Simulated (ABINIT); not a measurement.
# CrN (P-6m2) in ABINIT: optical spectrum with LDA

Aim: the optical spectrum of CrN with LDA.

Everything below comes from runs of ABINIT 10.8.3 (patched build). Logs are shortened: lines on timing, memory, paths and dates and some standing lists are left out, and cuts for length are marked. The log counts tension as positive stress, the text compression.

## (1) Starting point

It takes space group P-6m2 (No. 187, hexagonal). Conventional cell: a = 2.672 Å, b = 2.672 Å, c = 2.579 Å, α = 90.00°, β = 90.00°, γ = 120.00°. Cr (site symmetry -6m2) has 6 N at 2.01 Å as nearest neighbours. Around N (site symmetry -6m2) lie 6 Cr at 2.01 Å.

The cell comes from a database or a generator and needn't be the stable form of this composition.

## (2) Optical spectrum, LDA, collinear spin, ferromagnetic start

The input, run.abi:

```
# Datasets
ndtset 3

# Pseudopotentials
pp_dirpath "./"
pseudos "Cr.upf, N.upf"

# Structure
acell 5.0489431749 5.048943175 4.8734961122
rprim
     1.0000000000     0.0000000000     0.0000000000
    -0.5000000000     0.8660254038     0.0000000000
     0.0000000000     0.0000000000     1.0000000000
ntypat 2
znucl 24 7
natom 2
typat 1 2
xred
            2/3            1/3            1/2
            1/3            2/3            0.0

# Plane-wave basis
ecut 40.0

# k points
ngkpt 12 12 12
nshiftk 1
shiftk 0.0 0.0 0.5
istwfk *1

# Exchange and correlation
ixc 7

# Bands and occupations
occopt 3
tsmear 0.00183747

# Spin
nsppol 2
spinat
     0.0000000000     0.0000000000     3.0000000000
     0.0000000000     0.0000000000     0.0000000000

# SCF cycle
nstep 80

# Output
iomode 3
prteig 0
prtebands 0

# Dataset 1: ground state
nband1 15
tolvrs1 1.0e-12
prtden1 1
prtwf1 0
kptopt1 1

# Dataset 2: empty bands at fixed density
iscf2 -3
getden2 1
nband2 22
nbdbuf2 4
tolwfr2 1.0e-12
nstep2 120
prtden2 0
kptopt2 1

# Dataset 3: wave functions and velocity matrix elements in the full zone
optdriver3 8
wfk_task3 "wfk_optics_fullbz"
getwfk3 2
nband3 18
kptopt3 1
prtevk3 1
inclvkb3 2
```

The input, optic.abi:

```
&FILES
 ddkfile_1 = 'runo_DS3_1_EVK.nc',
 ddkfile_2 = 'runo_DS3_2_EVK.nc',
 ddkfile_3 = 'runo_DS3_3_EVK.nc',
 wfkfile = 'runo_DS3_WFK.nc'
/
&PARAMETERS
 broadening = 0.005512,
 domega = 0.002,
 maxomega = 0.8,
 scissor = 0.000000,
 tolerance = 0.002
/
&COMPUTATIONS
 num_lin_comp = 2,
 lin_comp = 11,33,
 num_nonlin_comp = 0
/
```

Potentials or basis: PseudoDojo NC SR LDA v0.4.1 standard.

Started as:

```sh
$ abinit run.abi > log 2>&1
$ optic optic.abi > optic.log 2>&1
```

run.abo:

```text
.Version 10.8.3 of ABINIT
 DATASET    1 : space group P-6 m 2 (#187); Bravais hP (primitive hexag.)
================================================================================
 Values of the parameters that define the memory need for DATASET  1.
     intxc =       0    ionmov =       0      iscf =       7    lmnmax =       6
     lnmax =       6     mgfft =      30  mpssoang =       3    mqgrid =    3001
     natom =       2  nloc_mem =       1    nspden =       2   nspinor =       1
    nsppol =       2      nsym =      12    n1xccc =    2501    ntypat =       2
    occopt =       3   xclevel =       1
       mpw =        1322          nfft =       27000          nkpt =         114
================================================================================
================================================================================
[... 13 lines left out ...]
 DATASET    3 : space group P-6 m 2 (#187); Bravais hP (primitive hexag.)
================================================================================
 Values of the parameters that define the memory need for DATASET  3.
     intxc =       0    ionmov =       0      iscf =       7    lmnmax =       6
     lnmax =       6     mgfft =      30  mpssoang =       3    mqgrid =    3001
     natom =       2  nloc_mem =       1    nspden =       2   nspinor =       1
    nsppol =       2      nsym =      12    n1xccc =    2501    ntypat =       2
    occopt =       3   xclevel =       1
       mpw =        1322          nfft =       27000          nkpt =         114
================================================================================
================================================================================

--------------------------------------------------------------------------------
------------- Echo of variables that govern the present computation ------------
--------------------------------------------------------------------------------
 -outvars: echo values of preprocessed input variables --------
            acell      5.0489431749E+00  5.0489431750E+00  4.8734961122E+00 Bohr
              amu      5.19961000E+01  1.40067400E+01
             ecut      4.00000000E+01 Hartree
           getden1          0
           getden2          1
           getden3          0
           getwfk1          0
           getwfk2          0
           getwfk3          2
             iscf1          7
             iscf2         -3
             iscf3          7
              ixc           7
           jdtset        1    2    3
                       outvar_i_n : Printing only first  50 k-points.
         kptrlatt       12    0    0      0   12    0      0    0   12
          kptrlen      5.84819533E+01
            natom           2
            nband1         15
            nband2         22
            nband3         18
           nbdbuf1          0
           nbdbuf2          4
           nbdbuf3          0
           ndtset           3
            ngfft          30      30      30
             nkpt         114
           nspden           2
           nsppol           2
            nstep1         80
            nstep2        120
            nstep3         80
             nsym          12
           ntypat           2
                       prtocc : prtvol=0, do not print more k-points.
                       1.000000  1.000000  1.000000  1.000000  1.000000  1.000000
                       1.000000  1.000000  1.000000  1.000000  0.000000  0.000000
                       0.000000  0.000000  0.000000
                       1.000000  1.000000  1.000000  1.000000  1.000000  1.000000
                       1.000000  1.000000  1.000000  1.000000  0.000000  0.000000
                       0.000000  0.000000  0.000000
                       1.000000  1.000000  1.000000  1.000000  1.000000  1.000000
                       1.000000  1.000000  1.000000  1.000000  0.000000  0.000000
                       0.000000  0.000000  0.000000
                       1.000000  1.000000  1.000000  1.000000  1.000000  1.000000
                       1.000000  1.000000  1.000000  1.000000  0.000000  0.000000
                       0.000000  0.000000  0.000000
                       1.000000  1.000000  1.000000  1.000000  1.000000  1.000000
                       1.000000  1.000000  1.000000  1.000000  0.000000  0.000000
                       0.000000  0.000000  0.000000
                       1.000000  1.000000  1.000000  1.000000  1.000000  1.000000
[... 486 lines left out ...]
                       1.000000  1.000000  1.000000  1.000000  0.000000  0.000000
                       0.000000  0.000000  0.000000  0.000000  0.000000  0.000000
                       prtocc : prtvol=0, do not print more k-points.
[... 314 lines left out ...]
xred      :
- [  6.6667E-01,   3.3333E-01,   5.0000E-01, Cr]
- [  3.3333E-01,   6.6667E-01,   0.0000E+00,  N]
cartesian_forces: null
force_length_stats: {min: null, max: null, mean: null, }
...

 Integrated electronic and magnetization densities in atomic spheres:
 ------------------------------------------------------------------------------------------------------------
 Radius=ratsph(iatom), smearing ratsm=  0.0000. Diff(up-dn)=approximate z local magnetic moment.
    Atom    Radius    up_density   dn_density  Total(up+dn)  Diff(up-dn)
    1 Cr   2.00000     5.981575     5.981576     11.963151    -0.000001
    2  N   2.00000     2.655333     2.655333      5.310666     0.000000
 ------------------------------------------------------------------------------------------------------------
  Sum:                 8.636908     8.636909     17.273817    -0.000001
 Total magnetization (from the atomic spheres):               -0.000001
 Total magnetization (exact up - dn):                         -0.000001

================================================================================

 ----iterations are completed or convergence reached----

 Mean square residual over all n,k,spin=   43.299E-14; max=  99.975E-14
 reduced coordinates (array xred) for    2 atoms
       0.666666666667      0.333333333333      0.500000000000
       0.333333333333      0.666666666667      0.000000000000

 cartesian coordinates (angstrom) at end:
    1      1.33589283273556     0.77127808662259     1.28947153912551
    2     -0.00000000001764     1.54255617324518     0.00000000000000
 length scales=  5.048943174900  5.048943175000  4.873496112200 bohr
              =  2.671785665489  2.671785665542  2.578943078251 angstroms
 Eigenvalues (hartree) for nkpt= 114  k points, SPIN UP:
 kpt#   1, nband= 22, wtk=  0.00116, kpt=  0.0000  0.0000  0.0417 (reduced coord)
  -2.14192   -1.10078   -1.09037   -1.09037   -0.17302    0.33653    0.33653    0.34980
   0.41542    0.51588    0.51588    0.59486    0.59486    0.73126    1.08153    1.17008
   1.17008    1.34981    1.40085    1.61390    1.61392    1.70211
      occupation numbers for kpt#   1
   1.00000    1.00000    1.00000    1.00000    1.00000    1.00000    1.00000    1.00000
   1.00000    0.00884    0.00884    0.00000    0.00000    0.00000    0.00000    0.00000
   0.00000    0.00000    0.00000    0.00000    0.00000    0.00000
 prteigrs : prtvol=0 or 1, do not print more k-points.

 Eigenvalues (hartree) for nkpt= 114  k points, SPIN DOWN:
 kpt#   1, nband= 22, wtk=  0.00116, kpt=  0.0000  0.0000  0.0417 (reduced coord)
  -2.14192   -1.10078   -1.09037   -1.09037   -0.17302    0.33653    0.33653    0.34980
   0.41542    0.51588    0.51588    0.59486    0.59486    0.73126    1.08153    1.17008
   1.17008    1.34981    1.40085    1.61390    1.61392    1.70211
      occupation numbers for kpt#   1
   1.00000    1.00000    1.00000    1.00000    1.00000    1.00000    1.00000    1.00000
   1.00000    0.00884    0.00884    0.00000    0.00000    0.00000    0.00000    0.00000
   0.00000    0.00000    0.00000    0.00000    0.00000    0.00000
 prteigrs : prtvol=0 or 1, do not print more k-points.

--- !EnergyTerms
iteration_state     : {dtset: 2, }
comment             : Components of total free energy in Hartree
kinetic             :  4.54991740312981E+01
hartree             :  1.91757216486874E+01
xc                  : -1.61241553321421E+01
Ewald energy        : -7.68499292563776E+01
psp_core            :  3.99913208944907E+00
local_psp           : -6.73962766357215E+01
non_local_psp       : -7.66368156807918E+00
internal            : -9.93600150228858E+01
'-kT*entropy'       : -4.58075661499087E-04
total_energy        : -9.93604730985473E+01
...

--- !EnergyTermsDC
iteration_state     : {dtset: 2, }
comment             : '"Double-counting" decomposition of free energy'
band_energy         : -8.02073677143966E+00
Ewald energy        : -7.68499292563776E+01
psp_core            :  3.99913208944907E+00
xc_dc               : -1.84884810773900E+01
internal            : -9.93600150157583E+01
'-kT*entropy'       : -4.58075661499087E-04
total_energy_dc     : -9.93604730914197E+01
...

================================================================================
== DATASET  3 ==================================================================

--- !DatasetInfo
iteration_state: {dtset: 3, }
dimensions: {natom: 2, nkpt: 114, mband: 18, nsppol: 2, nspinor: 1, nspden: 2, mpw: 1322, }
cutoff_energies: {ecut:  40.0, pawecutdg:  -1.0, }
electrons: {nelect:   1.90000000E+01, charge:   0.00000000E+00, occopt:   3.00000000E+00, tsmear:   1.83747000E-03, }
meta: {optdriver: 8, wfk_task: 7, }
...

 mkfilename : getwfk/=0, take file _WFK from output of DATASET   2.

 Exchange-correlation functional for the present dataset will be:
  LDA: Perdew-Wang 92 LSD fit to Ceperley-Alder data - ixc=7
  J.P.Perdew and Y.Wang, PRB 45, 13244 (1992)

--------------------------------------------------------------------------------

 Computation of velocity matrix elements (DDK)

 Parameters extracted from the Abinit header:
    ecut:     40.0
    nkpt:    1728
    mband:   22
    nsppol:  2
    nspinor: 1
    useylm:  0
    inclvkb: 2
    bmin: 1, bmax: 22
    Computing diagonal and off-diagonal matrix elements
    Between band index bmin: 1, bmax: 22

== END DATASET(S) ==============================================================
================================================================================

 -outvars: echo values of variables after computation  --------
            acell      5.0489431749E+00  5.0489431750E+00  4.8734961122E+00 Bohr
           etotal1    -9.9360473091E+01
           etotal2    -9.9360473091E+01
           etotal3     0.0000000000E+00
            fcart1    -4.2664694450E-28 -2.4632472825E-28 -0.0000000000E+00
                       4.2664694450E-28  2.4632472825E-28 -0.0000000000E+00
            fcart3     0.0000000000E+00  0.0000000000E+00  0.0000000000E+00
                       0.0000000000E+00  0.0000000000E+00  0.0000000000E+00
            rprim      1.0000000000E+00  0.0000000000E+00  0.0000000000E+00
                      -5.0000000000E-01  8.6602540380E-01  0.0000000000E+00
                       0.0000000000E+00  0.0000000000E+00  1.0000000000E+00
           strten1     6.1022605493E-04  6.1022605207E-04  5.8649090816E-04
                       0.0000000000E+00  0.0000000000E+00  4.3202082265E-13
           strten3     0.0000000000E+00  0.0000000000E+00  0.0000000000E+00
                       0.0000000000E+00  0.0000000000E+00  0.0000000000E+00
           xangst      1.3358928327E+00  7.7127808662E-01  1.2894715391E+00
                      -1.7639151289E-11  1.5425561732E+00  0.0000000000E+00
             xred      6.6666666667E-01  3.3333333333E-01  5.0000000000E-01
                       3.3333333333E-01  6.6666666667E-01  0.0000000000E+00
 Calculation completed.
```

Wall time 5.1 min (1 thread of Intel Xeon Platinum 8488C (Sapphire Rapids), shared host); peak memory 1.8 GiB.

Results:

```
Free energy : -2703.7362 eV
Net moment  : 0.00 μB per cell
```

Dielectric function (mean over the directions given):
```tsv
energy (eV)	real part	imaginary part
0.33	45.62	11.14
0.98	31.26	29.56
1.63	15.03	21.36
2.29	15.51	22.30
2.94	2.54	20.57
3.70	-0.77	14.66
4.35	-0.90	9.52
5.01	3.47	8.21
5.66	2.29	11.05
6.31	-0.10	12.94
7.08	-3.95	9.28
7.73	-3.61	6.70
8.38	-3.00	4.71
9.03	-2.68	4.25
9.69	-2.29	2.82
10.45	-1.96	2.14
11.10	-1.17	1.69
11.76	-0.59	1.72
12.41	-0.35	1.90
13.06	-0.10	0.96
13.82	0.51	1.06
14.48	0.75	1.45
15.13	0.91	1.73
15.78	1.38	1.53
16.44	0.93	1.96
17.20	1.31	1.71
17.85	1.96	2.28
18.50	0.91	3.06
19.16	0.13	3.45
19.92	-0.49	2.25
```

Caveat: the intraband (Drude) term is left out; the starting moments collapsed, and a magnetic state may lie lower; spectra need much finer meshes, so this one isn't converged; independent-particle spectra lack excitons.
